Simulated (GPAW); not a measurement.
Set up this calculation in GPAW 26.7.0, as an ASE script.

- Task: equation of state
- Functional: BLYP
- Potentials or basis: PAW data sets generated in the run's folder for this functional
- Cutoff: 800 eV
- Basis: pw
- k mesh: 11 × 11 × 11
- Occupations: fermi-dirac, width 0.05 eV
- Spin: no spin polarisation
- Eigensolver: davidson
- Maxiter: 150
- Eos scales: [0.94, 0.96, 0.98, 1.0, 1.02, 1.04, 1.06]

The system is Li.

```
CELL_PARAMETERS angstrom
-1.75465 1.75465 1.75465
1.75465 -1.75465 1.75465
1.75465 1.75465 -1.75465
ATOMIC_POSITIONS crystal
Li 0.00000 0.00000 0.00000
```

These files were run (other wordings do the same):

run.py

```python
from ase.eos import EquationOfState
from ase.io import Trajectory
from ase.spacegroup import crystal
from ase.units import GPa
from gpaw import GPAW, PW, setup_paths

setup_paths.insert(0, '.')

# Li 2a
atoms = crystal(['Li'],
                basis=[[0.0, 0.0, 0.0]],
                spacegroup=229, setting=1,  # Im-3m
                cellpar=[3.5093, 3.5093, 3.5093, 90.0, 90.0, 90.0],
                primitive_cell=True)

traj = Trajectory('eos.traj', 'w')
volumes, energies = [], []
for x in [0.94, 0.96, 0.98, 1.0, 1.02, 1.04, 1.06]:
    a = atoms.copy()
    a.set_cell(atoms.cell * x**(1 / 3), scale_atoms=True)
    calc = GPAW(mode=PW(800),
                xc='BLYP',
                kpts={'size': (11, 11, 11), 'gamma': True},
                occupations={'name': 'fermi-dirac', 'width': 0.05},
                nbands=6,
                convergence={'density': 1e-05, 'energy': 1e-05},
                eigensolver='davidson',
                maxiter=150,
                txt=f'eos-{x:.2f}.txt')
    a.calc = calc
    energies.append(a.get_potential_energy(force_consistent=True))
    volumes.append(a.get_volume())
    p = -a.get_stress()[:3].mean() / GPa
    calc.write(f'eos-{x:.2f}.gpw')
    traj.write(a)
    print(f'{x:.2f} {volumes[-1]:10.4f} A^3 {energies[-1]:14.6f} eV {p:9.3f} GPa', flush=True)

v0, e0, B = EquationOfState(volumes, energies, eos='birchmurnaghan').fit()
print(f'V0 = {v0:.4f} A^3, E0 = {e0:.6f} eV, B0 = {B / GPa:.2f} GPa')
```

Potentials or basis: PAW data sets generated in the run's folder for this functional, pw.

The run is started by

```bash
$ gpaw-setup -f BLYP Li
$ OMP_NUM_THREADS=1 python run.py
```

It gave:

```yaml
Equilibrium_volume: "20.01 Å³/atom (rough: see the caveat)"
Bulk_modulus: 13.9 GPa (rough)
```

Caveat: the minimum lies near or beyond the end of the volumes run.

It took 35 s on 1 thread of Arm Neoverse V2, with other jobs on the host, peak memory 0.19 GiB.
